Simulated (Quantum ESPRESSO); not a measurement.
# ReSe2 under changes of volume

One of the cells (20.683 Å³/atom); the others are scaled copies at fixed shape and fractional positions:

```
Re Se
1.0
     6.60650    0.00000    0.00000
    -3.25054    5.88107    0.00000
    -1.73319   -1.20207    6.38798
Re Se
4 8
Direct
  0.25260 0.69730 0.50570
  0.74740 0.30270 0.49430
  0.69620 0.69800 0.50630
  0.30380 0.30200 0.49370
  0.01070 0.87790 0.29110
  0.98930 0.12210 0.70890
  0.01700 0.63800 0.77800
  0.98300 0.36200 0.22200
  0.51250 0.64000 0.77720
  0.48750 0.36000 0.22280
  0.51070 0.87790 0.29110
  0.48930 0.12210 0.70890
```

```yaml
Program: Quantum ESPRESSO 7.5
Functional: PBEsol
Potentials_or_basis: GBRV 1.5 PBEsol
Cutoff: 612 eV
Density_cutoff: 4898 eV
k_mesh: 3 × 3 × 2
Occupations: fermi-dirac, width 0.05 eV
Spin: no spin polarisation
```

| volume (Å³/atom) | energy over the lowest point (meV/atom) | pressure (GPa) | gap on the mesh (eV) |
| --- | --- | --- | --- |
| 19.442 | ? | ? | ? |
| 19.856 | 31.95 | 9.2 | 0.78 |
| 20.269 | 12.80 | 5.6 | 0.76 |
| 20.683 | 2.46 | 2.4 | 0.75 |
| 21.096 | 0.00 | -0.5 | 0.74 |
| 21.510 | 4.61 | -3.1 | 0.72 |
| 21.924 | 15.56 | -5.4 | 0.71 |

Task: What does the run at 19.442 Å³/atom give?

Result: Energy over the lowest point 60.91 meV/atom; pressure 13.2 GPa; gap on the mesh 0.79 eV.

Worked out: A Birch-Murnaghan fit of order 3 (a polynomial in V^(-2/3)) to the other rows has its minimum at 21.03 Å³/atom with B0 = V·E''(V) = 142 GPa and B' = 4.6 at fixed shape and positions, which overstates the stiffness. It gives 61.01 meV/atom at 19.442 Å³/atom, against the run's 60.91, and -dE/dV = 13.3 GPa, against 13.2. A straight line through the other rows of the gap, of slope -0.692 eV per unit of ln V, extrapolates to 0.79 eV, against the run's 0.79.

Energies are extrapolated to zero smearing.

Caveats: all runs use coarse meshes; spin-orbit coupling is left out, which moves the levels of the heavy elements; an odd mesh through Γ misses points on the zone boundary, where band edges often lie.

Cost: 7 timed runs behind this (PBEsol single point; inputs of 12 atoms) needed 2.1 to 2.4 min of wall time each (median 2.2 min), on 2 MPI ranks of Intel Xeon Platinum 8488C (Sapphire Rapids). Launch command: `OMP_NUM_THREADS=1 mpirun -n 2 pw.x -in pw.in > pw.out`. The hosts were shared with other jobs, which can slow a run.
